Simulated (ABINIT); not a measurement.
The system is NiO2.

```xyz
3
Lattice="2.7988 0.0000 0.0000 -1.3994 2.4238 0.0000 0.0000 0.0000 4.6183" Properties=species:S:1:pos:R:3 pbc="T T T"
Ni    0.0000    0.0000    2.3091
O     0.0000    1.6159    1.3576
O     1.3994    0.8079    3.2607
```

The cell comes from a database or a generator and needn't be the stable form of this composition.

Program: ABINIT 10.8.3 (patched build). Alike in all runs: task single point; level PBEsol+U; potentials or basis JTH PAW PBE v2.0; spin collinear, ferromagnetic start; cell as given; k mesh 7 × 7 × 4; cutoff (eV) 1116; smearing fermi-dirac 0.05 eV.

**Question.** Order these runs on this cell by their band gap on the k mesh, lowest first.
A. U Ni d U = 0 eV
B. U Ni d U = 4 eV
C. U Ni d U = 2 eV

**Answer.** A (0.89 eV), C (1.27 eV), B (1.46 eV).

Caveats: an odd mesh through Γ misses points on the zone boundary, where band edges often lie.

Time and hardware: 3 timed runs behind this (PBEsol+U single point; inputs of 3 atoms) took 3 to 3.4 min of wall time each, on one thread of AMD EPYC 7R43 (Zen 3). Launch command: `abinit run.abi > log 2>&1`. The hosts were shared with other jobs, which can slow a run.
